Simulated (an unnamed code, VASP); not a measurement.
ZrS2: VASP beside the unnamed code

```
Zr S
1.0
     3.62783    0.00000    0.00000
     0.00000    5.88570    0.00000
     0.00000    0.00000   26.51991
Zr S
4 8
Direct
  0.50000 0.98140 0.29541
  0.00000 0.96877 0.40871
  0.50000 0.97346 0.52592
  0.00000 0.02107 0.64235
  0.00000 0.72513 0.31567
  0.50000 0.23231 0.36346
  0.50000 0.71745 0.43912
  0.00000 0.22585 0.47809
  0.00000 0.73480 0.56101
  0.50000 0.25701 0.59044
  0.50000 0.80853 0.68553
  0.00000 0.35421 0.69430
```

Alike in both runs: functional PBEsol; k mesh 7 × 5 × 1; occupations gaussian, width 0.05 eV; no spin polarisation.

The unnamed code relaxed the structure, and its values are those at the end. VASP's run is a single point on that final structure, the one shown.

|  | VASP | unnamed code |
| --- | --- | --- |
| version | VASP 6.6.1 | unnamed code |
| potentials or method | VASP PAW PBE potentials, release 64 (Zr_sv, S) | scalar-relativistic, plane waves, PAW |
| plane-wave cutoff (eV) | 520 | 420 |
| valence electrons in the cell | 96 | 96 |

|  | VASP | unnamed code | unnamed code less VASP |
| --- | --- | --- | --- |
| gap on the k mesh at the Fermi level (eV) | none | none | - |
| rms of the force components (eV/Å) | 0.010 | 0.004 | -0.0059 |

A gap of «none» marks a metal or a gap that the smearing closes. The unnamed code warned: «xc_potential_rough_in_thin_density».

Caveats: the PAW data sets were made with another functional, which shifts forces and pressure a little (VASP).

Run times:

- unnamed code: 17 min of wall time on 1 thread (processor not recorded), started by `dft run input.yaml --threads 1 --pin off --max-ram 3072MiB --backend cpu --events-out ev --progress --plain --runs-dir out`.

Each time is that of a single run on a host shared with other jobs, which can slow it. The unnamed code's time covers its whole relaxation, of 15 steps. The unnamed code was a development build. These times show the scale of the cost.
